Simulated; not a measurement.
## Moment against volume in LiTiTe₂ (P-3m1)

The reference geometry is a structure from the Materials Project; nothing is relaxed.

Settings: PBE, 10×10×5 k mesh, Fermi–Dirac smearing of 0.05 eV. PAW means the program on its default frozen-core files; LAPW is all-electron LAPW. Site moments are integrated in spheres about the atoms, whose radii differ between the methods.

Input of the first run:

```yaml
crystal:
  lattice:
    - [4.0021455302, 0.0, 0.0]
    - [-2.0010727651, 3.4659596988, 0.0]
    - [0.0, 0.0, 6.87854798]
  atoms:
    - { symbol: Li, position: [0.0, 0.0, 0.5] }
    - { symbol: Ti, position: [0.0, 0.0, 0.0], spin: 1.0 }
    - { symbol: Te, position: [0.3333333333, 0.6666666667, 0.23863635] }
    - { symbol: Te, position: [0.6666666667, 0.3333333333, 0.76136365] }
magnetization:
  spin_polarized: true
kpoints:
  mp_grid: { grid: [10, 10, 5] }
scf:
  occupations: { method: fermi_dirac, width: 0.05 }
hamiltonian:
  xc: pbe
  pseudopotentials: { kind: paw }
output:
  forces: true
  stress: true
  eigenvalues: true
  populations: true
```

Command: `dft run input.yaml --threads 2 --pin off --max-ram 6144MiB --backend cpu --events-out ev --progress --plain --runs-dir out`

The input for «volume scaled by 0.7» by LAPW differs from it in these lines, output keys apart:

```diff
-    - [4.0021455302, 0.0, 0.0]
-    - [-2.0010727651, 3.4659596988, 0.0]
-    - [0.0, 0.0, 6.87854798]
+    - [3.5535210318, 0.0, 0.0]
+    - [-1.7767605159, 3.0774394864, 0.0]
+    - [0.0, 0.0, 6.1074902776]
-  pseudopotentials: { kind: paw }
+  pseudopotentials: { kind: all_electron, lapw: { basis_error: 0.001 } }
```

The cell shown is scaled evenly to other volumes, and every spin-polarised run starts from the same moments.

The search for lower states is left at its default.

**Question.** Over V/V₀ from 0.7 to 1.2, do the moments collapse, and if so where?

**Answer.** The moments are gone at V/V₀ = 0.76 (24 GPa) and below, and present from 0.82 (15 GPa) upwards, where the largest is 0.25 μB at first. Between V/V₀ = 0.94 and 0.88 the largest moment drops from 0.62 to 0.44 μB.
```
V/V₀  Å³/atom  M PAW (μB/cell)  M LAPW (μB/cell)  largest site moment, PAW (μB)  P PAW (GPa)  P LAPW (GPa)  F − F(unpolarised), PAW (meV/atom)
 0.7    16.70             0.00              0.00                           0.00         38.0          38.0                                   0
0.76    18.13             0.00                 –                           0.00         24.3             –                                   0
0.82    19.56             0.33                 –                           0.25         14.8             –                                   0
0.88    20.99             0.55                 –                           0.44          8.1             –                                  -2
0.94    22.42             0.73                 –                           0.62          3.2             –                                  -5
   1    23.85             0.90              0.91                           0.79         -0.3          -0.3                                  -9
1.06    25.28             0.98              0.98                           0.89         -2.9          -2.9                                 -15
1.12    26.72             1.00              1.00                           0.94         -4.8          -4.8                                 -21
 1.2    28.62             1.00                 –                           0.99         -6.6             –                                 -28
```

**Question.** Fit a third-order Birch–Murnaghan equation to the PAW pressures of the magnetic runs between 0.85 and 1.11 V₀. What are the zero-pressure volume and bulk modulus, and what do the unpolarised runs give?

**Answer.** V = 23.71 Å³/atom (0.994 V₀), B = 51 GPa, B′ = 4.3, with a worst miss of 0.02 GPa. The unpolarised pressures, 7.8, 2.8, -0.9, -3.5 GPa at V/V₀ = 0.88, 0.94, 1, 1.06, give 23.47 Å³/atom and 55 GPa, so the moments change the volume by +1.0 %. Cell shape and inner coordinates are held, so these aren't the relaxed crystal's values unless symmetry fixes them.

 Spin–orbit coupling is left out although heavy atoms are present. The magnetic state is the one that this cell and start allow. It needn't be the compound's measured order, which may need a larger cell or be absent.

Time and hardware: 22 timed runs behind this (inputs of 4 atoms) took 2.8 to 66 s of wall time each (median 11 s), on 2 threads of Arm Neoverse V2. The hosts were shared, and the program was a development build.
